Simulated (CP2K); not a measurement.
Runs of CP2K 2026.2 on HgS. The structure is cubic, space group Fm-3m (No. 225). The conventional cell has a = 5.582 Å, b = 5.582 Å, c = 5.582 Å, α = 90.00°, β = 90.00°, γ = 90.00°. Around Hg (site symmetry m-3m) lie 6 S at 2.79 Å. S (site symmetry m-3m) is surrounded by 6 Hg at 2.79 Å. Measurements of this composition are mostly on another form, of space group No. 152.

```csv
potentials or basis,gap on the mesh (eV),pressure (GPa)
"GTH_POTENTIALS Hg GTH-PBE-q12, S GTH-PBE-q6; DZVP-MOLOPT-SR-GTH basis",none,(a)
"GTH_POTENTIALS Hg GTH-PBE-q12, S GTH-BLYP-q6; DZVP-MOLOPT-SR-GTH basis",none,0.4
"GTH_POTENTIALS Hg GTH-PADE-q12, S GTH-PADE-q6; DZVP-MOLOPT-SR-GTH basis",none,-1.0
"POTENTIAL_UZH Hg GTH-PBE0-q12, S GTH-PBE0-q6; DZVP-MOLOPT-SR-GTH basis",none,(b)
"POTENTIAL_UZH Hg GTH-SCAN-q12, S GTH-SCAN-q6; DZVP-MOLOPT-SR-GTH basis",none,0.8
```

Alike in all rows: task atomic charges; level PBE; no spin polarisation; cell as given; k mesh 8 × 8 × 8; smearing fermi-dirac 0.05 eV.

Q: Estimate the missing entries.

A: (a) 0.3; (b) 1.0.

Caveats: the basis of atomic orbitals isn't converged, which shifts pressures, moduli and gaps; the potentials were made for another functional, which shifts forces and pressure (some runs).

A k mesh can miss the band edges, and the runs leave out spin-orbit coupling on Hg.

A gap of «none» marks a metal or a gap under the smearing width.

Cost: 4 timed runs behind this (inputs of 2 atoms) took 21 s of wall time each, on one thread of Arm Neoverse V1. Launch command: `OMP_NUM_THREADS=1 cp2k.psmp -i hgs_charges.inp -o hgs_charges.out`. The hosts were shared with other jobs.
